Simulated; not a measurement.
**YHg across functionals**

```
Y Hg
1.0
     3.68200    0.00000    0.00000
     0.00000    3.68200    0.00000
     0.00000    0.00000    3.68200
Y Hg
1 1
Direct
  0.50000 0.50000 0.50000
  0.00000 0.00000 0.00000
```

Atom numbers follow the list: Y1, Hg2.

The cell is COD entry 1523310, as deposited and not checked against the literature; nothing was relaxed.

Spin polarisation is left out, and whether a magnetic state lies lower isn't shown here.

Spin–orbit coupling is left out, though it moves levels of the heavy atoms by tenths of an eV or more.

One fixed cell is solved with several functionals by LAPW (all electrons), scalar-relativistically. A positive pressure means that the functional wants a larger cell.

The runs use a Γ-centred 11×11×11 k mesh, Fermi–Dirac smearing of 0.08 eV, basis error target 0.25 meV/atom, no spin polarisation.

| setting | P (GPa) | lowest level at Γ above −25 eV, from the valence-band top or, without a gap, the Fermi level (eV) |
| --- | --- | --- |
| PBE | ? | -23.05 |
| LDA | ? | -22.93 |
| PBEsol | -1.00 | -22.94 |
| r²SCAN | 1.37 | -24.10 |

Problem. Give the missing entry: row "LDA", column "P (GPa)".

Solution. -3.48.

Problem. Fill in "P (GPa)" for the row "PBE".

Solution. 2.56.

Time and hardware: 4 timed runs behind this (inputs of 2 atoms) took 28 to 38 s of wall time each, on one thread of Arm Neoverse V1 (where recorded). Launch command: `dft run input.yaml --threads 1 --pin off --max-ram 2048MiB --backend cpu --events-out ev --progress --plain --runs-dir out`. Some hosts were shared, and the program was a development build.
